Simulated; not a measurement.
**TiSi: the effect of Hubbard term**

Crystal: TiSi.

```
CELL_PARAMETERS angstrom
3.79895 0.00000 0.00000
0.00000 1.80670 2.13948
0.00000 -1.80670 2.13948
ATOMIC_POSITIONS crystal
Ti 0.00000 0.04484 0.04484
Si 0.50000 0.55666 0.55666
```

The cell comes from a database or a generator and needn't be the stable form of this composition.

Alike in all runs:

| Item | Value |
| --- | --- |
| Program | unnamed code |
| Task | single point |
| Functional | PBEsol |
| Potentials or basis | built-in PAW |
| Cutoff | 420 eV (not typed: the program's choice for these potentials) |
| k mesh | 7 × 10 × 10 |
| Occupations | fermi-dirac, width 0.05 eV |
| Spin | no spin polarisation |
| Hubbard projectors | ortho-atomic (the default) |
| Double counting | fll (the default) |

| Hubbard term | pressure (GPa) | largest force (eV/Å) |
| --- | --- | --- |
| none | -4.5 | 0.04 |
| Ti d U = 2 eV | -1.8 | 0.05 |
| Ti d U = 3 eV | 0.0 | 0.05 |
| Ti d U = 4 eV | ? | ? |
| Ti d U = 5 eV | 4.9 | 0.08 |
| Ti d U = 6 eV | 8.1 | 0.09 |
| Ti d U = 8 eV | 17.8 | 0.12 |

Problem. What does the run with Hubbard term Ti d U = 4 eV give?

Solution. Pressure 2.3 GPa; largest force 0.06 eV/Å.

Worked out: A parabola through the other rows of the pressure, of slope 2.71 GPa per eV there, gives 2.1 GPa, against the run's 2.3. A parabola through the other rows of the largest force, of slope 0.0102 eV/Å per eV there, gives 0.07 eV/Å, against the run's 0.06.

Caveats: the PAW data sets come from PBE, with cores solved anew for the run's functional, which leaves a small shift of forces and pressure; U without spin polarisation on a metal has little footing (some runs); the U is typed as a test and isn't derived for this compound (some runs).

Wall-clock times with 2 atoms in the input: PBEsol single point, 3.7 s; PBEsol+U single point (6 runs), 4.5 to 6.6 s each. They ran on 2 threads of Arm Neoverse V1. Launch command: `dft run input.yaml --threads 2 --pin off --max-ram 5632MiB --backend cpu --events-out ev --progress --plain --runs-dir out`. This isn't a like-for-like benchmark. The hosts were shared, so the times are rough. The program was a development build.
